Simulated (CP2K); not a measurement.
Crystal: CrB2.

```
Cr B
1.0
     2.97000    0.00000    0.00000
    -1.48500    2.57210    0.00000
     0.00000    0.00000    3.07000
Cr B
1 2
Direct
  0.00000 0.00000 0.00000
  0.66667 0.33333 0.50000
  0.33333 0.66667 0.50000
```

Base run:

```yaml
Program: CP2K 2026.2
Functional: TASK
Potentials_or_basis: POTENTIAL_UZH Cr GTH-SCAN-q14, B GTH-SCAN-q3; TZVP-MOLOPT-SCAN-GTH basis
Density_cutoff: 9184 eV
k_mesh: 10 × 10 × 9
Occupations: fermi-dirac, width 0.01 eV
Spin: collinear spin, ferromagnetic start
Starting_moments: "[3.0, 0.0, 0.0] μB"
```

Its results: band gap on the k mesh none (metal or under the smearing width); net moment 2.24 μB per cell; site moments Cr +3.04; B -0.40 μB.

Problem. The run is repeated on the same cell with these changes: functional from TASK to r2SCAN. What comes out?

Solution. Band gap on the k mesh none (metal or under the smearing width); net moment 2.12 μB per cell; site moments Cr +2.63; B -0.25 μB.

Caveats: the basis of atomic orbitals isn't converged, which shifts pressures, moduli and gaps; a cell with one magnetic atom can't hold antiferromagnetic order, which such compounds often take.

Not every run made on this cell is shown here.

Wall times with 3 atoms in the input: r2SCAN band structure, 8 min; TASK band structure, 11 min. They ran on one thread of Arm Neoverse V2. Launch command: `OMP_NUM_THREADS=1 cp2k.psmp -i crb2_bands.inp -o crb2_bands.out`. The times give a sense of scale, and aren't a controlled comparison. The hosts were shared, so the times are rough.
